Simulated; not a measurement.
**Magnetovolume behaviour of MnZn (P-6m2)**

```
Mn Zn
1.0
     2.64149    0.00000    0.00000
    -1.32075    2.28760    0.00000
     0.00000    0.00000    4.40095
Mn Zn
1 1
Cartesian
  1.3207 0.7625 2.2005
  0.0000 1.5251 0.0000
```

The reference geometry is a structure from the Materials Project; nothing is relaxed.

Settings: PBE, 17×17×9 k mesh, Fermi–Dirac smearing of 0.08 eV. PAW means the program on its default frozen-core files; LAPW is all-electron LAPW. Site moments are integrated in spheres about the atoms, whose radii differ between the methods. Start moments of the first PAW run (μB): Mn1 4.

The cell shown is scaled evenly to other volumes, and every spin-polarised run starts from the same moments.

The search for lower states is left at its default.

Q: Over V/V₀ from 0.66 to 1.25, do the moments collapse, and if so where?

A: The moments are gone at V/V₀ = 0.66 (124 GPa), and present from 0.74 (64 GPa) upwards, where the largest is 0.52 μB at first. Between V/V₀ = 0.86 and 0.8 the largest moment drops from 1.43 to 0.92 μB.
```tsv
V/V₀	Å³/atom	M PAW (μB/cell)	M LAPW (μB/cell)	largest site moment, PAW (μB)	P PAW (GPa)	P LAPW (GPa)	F − F(unpolarised), PAW (meV/atom)
0.66	8.78	0.00	0.00	0.00	124.0	124.1	0
0.74	9.84	0.53	0.58	0.52	63.6	63.8	-1
0.8	10.64	0.94	0.96	0.92	36.2	36.2	-9
0.86	11.44	1.45	–	1.43	18.8	–	-27
0.92	12.23	1.94	1.93	1.92	8.0	7.9	-59
0.96	12.76	2.17	–	2.16	2.5	–	-87
1	13.30	2.35	2.34	2.35	-1.8	-1.9	-117
1.04	13.83	2.58	–	2.58	-4.6	–	-152
1.1	14.63	3.06	3.06	3.04	-5.7	-5.8	-213
1.25	16.62	3.63	–	3.61	-9.5	–	-411
```

 These are results for the start and cell typed. The real compound can order otherwise, in a larger cell, or not at all, since semilocal functionals at zero temperature often overstate magnetism.

Time and hardware: 25 timed runs behind this (inputs of 2 atoms) took 5.2 s to 4.4 min of wall time each (median 23 s), on one thread of Arm Neoverse V2. Launch command: `dft run input.yaml --threads 1 --pin off --max-ram 3072MiB --backend cpu --events-out ev --progress --plain --runs-dir out`. The hosts were shared, and the program was a development build.
